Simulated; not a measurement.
## Energy landscape near a Hf₂Cu structure

Computed with DFT PBE, scalar-relativistic, plane waves, PAW.

Plane waves to 420 eV, a k mesh through Γ of 18×18×18 on the computed 3-atom cell and Gaussian smearing (0.10 eV); no spin polarisation.

Reference cell:

```
Hf Cu
1.0
    -1.58475    1.58475    5.56665
     1.58475   -1.58475    5.56665
     1.58475    1.58475   -5.56665
Hf Cu
2 1
Direct
  0.34000 0.34000 0.00000
  0.66000 0.66000 0.00000
  0.00000 0.00000 0.00000
```

Each variant moves atoms of this cell by the vectors given, if any (Å), and then applies a symmetric strain (tensor components, Cartesian axes). The reference cell isn't relaxed at this level. Energies are per atom at zero smearing, counted from the lowest variant. Pressure is positive in compression.

1. strain (xx yy zz yz xz xy, %) -0.19 -0.19 -9.19 0.00 0.00 0.00; moves: Hf1 (0.000, 0.000, -0.122); Hf2 (0.000, 0.000, 0.122)
2. strain (xx yy zz yz xz xy, %) -0.49 -0.49 -3.49 0.00 0.00 0.00; moves: Hf1 (0.000, 0.000, 0.037); Hf2 (0.000, 0.000, -0.037)
3. strain (xx yy zz yz xz xy, %) 1.26 1.26 -1.74 0.00 0.00 0.00; moves: Hf1 (0.000, 0.000, 0.073); Hf2 (0.000, 0.000, -0.073)
4. strain (xx yy zz yz xz xy, %) 6.47 6.47 0.47 0.00 0.00 0.00; moves: Hf1 (0.000, 0.000, -0.306); Hf2 (0.000, 0.000, 0.306)
5. strain (xx yy zz yz xz xy, %) 3.17 3.17 0.17 0.00 0.00 0.00; moves: Hf1 (0.000, 0.000, -0.122); Hf2 (0.000, 0.000, 0.122)
6. strain (xx yy zz yz xz xy, %) 3.85 3.85 -5.15 0.00 0.00 0.00; moves: Hf1 (0.000, 0.000, 0.037); Hf2 (0.000, 0.000, -0.037)

```csv
result,ΔE (meV/atom),P (GPa),largest force (eV/Å)
A,19.6,7.80,0.23
B,143.1,-1.44,2.59
C,318.0,21.17,3.96
D,0.0,0.23,0.50
E,17.2,-1.41,0.10
F,637.2,1.12,5.14
```

Which variant gave which result?

A is 2, B is 5, C is 1, D is 3, E is 6, F is 4.

Spin–orbit coupling is left out, which can shift energies with elements as heavy as these.

Time and hardware: 6 timed runs behind this (PBE single point; inputs of 3 atoms) took 48 to 72 s of wall time each (median 53 s), on one thread (processor not recorded). The program was a development build.
